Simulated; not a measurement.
A crystal relaxed with r2SCAN+rVV10 has space group R3m:H (No. 160) and a = 4.411 Å, c = 21.584 Å.

```json
{"atom": "Xx", "site": "3a", "x": "0.3333", "y": "0.6667", "z": "0.1730"}
{"atom": "Te", "site": "3a", "x": "0.6667", "y": "0.3333", "z": "0.0854"}
{"atom": "Pb", "site": "3a", "x": "0.6667", "y": "0.3333", "z": "0.3286"}
{"atom": "Se", "site": "3a", "x": "0.0000", "y": "0.0000", "z": "0.2463"}
```

The r2SCAN gap is direct at F: 0.33 eV. PBE gives a direct gap of 0.16 eV at F. Meshes: r2SCAN 8×8×8, PBE 8×8×8.

Question: Which element is Xx?
A. Ti
B. Ge
C. Sn
D. C

Answer: C. Xx is Sn: SnPbTeSe (R3m) from a database structure. Sn is surrounded by 3 Se at 3.00 Å and 3 Te at 3.17 Å; Te is surrounded by 3 Sn at 3.17 Å and 3 Pb at 3.20 Å; Pb is surrounded by 3 Se at 3.11 Å and 3 Te at 3.20 Å; Se is surrounded by 3 Sn at 3.00 Å and 3 Pb at 3.11 Å.

Calculated for a static, non-magnetic cell.

Spin-orbit coupling is left out; in compounds of Pb, Bi, Tl or Hg it can lower a gap by up to about 1 eV, split its edges or invert the bands.

Run times: 5 timed runs behind this (inputs of 4 atoms) took 16 to 67 s of wall time each (median 34 s), on 2 threads of Arm Neoverse V2. Of these: PBE band structure, 21 s; r2SCAN+rVV10 relaxation, 67 s. The times give a sense of scale, and aren't a controlled comparison. The hosts were shared with other jobs. The program was a development build.
